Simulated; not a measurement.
HfO2:

```xyz
6
Lattice="4.8135 0.0000 0.0000 0.0000 4.8135 0.0000 0.0000 0.0000 3.2054" Properties=species:S:1:pos:R:3 pbc="T T T"
Hf    2.4068    2.4068    1.6027
Hf    0.0000    0.0000    0.0000
O     3.8751    0.9384    1.6027
O     3.3452    3.3452    0.0000
O     1.4683    1.4683    0.0000
O     0.9384    3.8751    1.6027
```

Measurements of this composition are mostly on another form, of space group No. 14.

Base run:

```yaml
Program: an electronic-structure code
Functional: PBEsol
Potentials_or_basis: all-electron LAPW, scalar-relativistic
Cutoff: 398 eV
Density_cutoff: 1590 eV
Basis_error_allowed: 0.002 eV/atom
k_mesh: 6 × 6 × 8
Occupations: fermi-dirac, width 0.05 eV
Spin: no spin polarisation
```

Its results: band gap on the k mesh 3.92 eV, direct; pressure 1.9 GPa; largest force 0.016 eV/Å.

Q: The run is repeated on the same cell with these changes: functional from PBEsol to r2SCAN. What comes out?

A: Band gap on the k mesh 4.58 eV, direct; pressure 3.6 GPa; largest force 0.041 eV/Å.

r2SCAN gives the wider gap, since meta-GGAs in the generalised Kohn-Sham scheme recover part of the derivative discontinuity.

Caveats: spin-orbit coupling is left out, which moves the levels of the heavy elements.

Not every run made on this cell is shown here.

Wall times with 6 atoms in the input: PBEsol band structure, 26 s; r2SCAN band structure, 28 s. They ran on 4 threads of Intel Xeon 6975P-C (Granite Rapids). Each time covers all that its run computed. The hosts were shared, so the times are rough. The program was a development build.
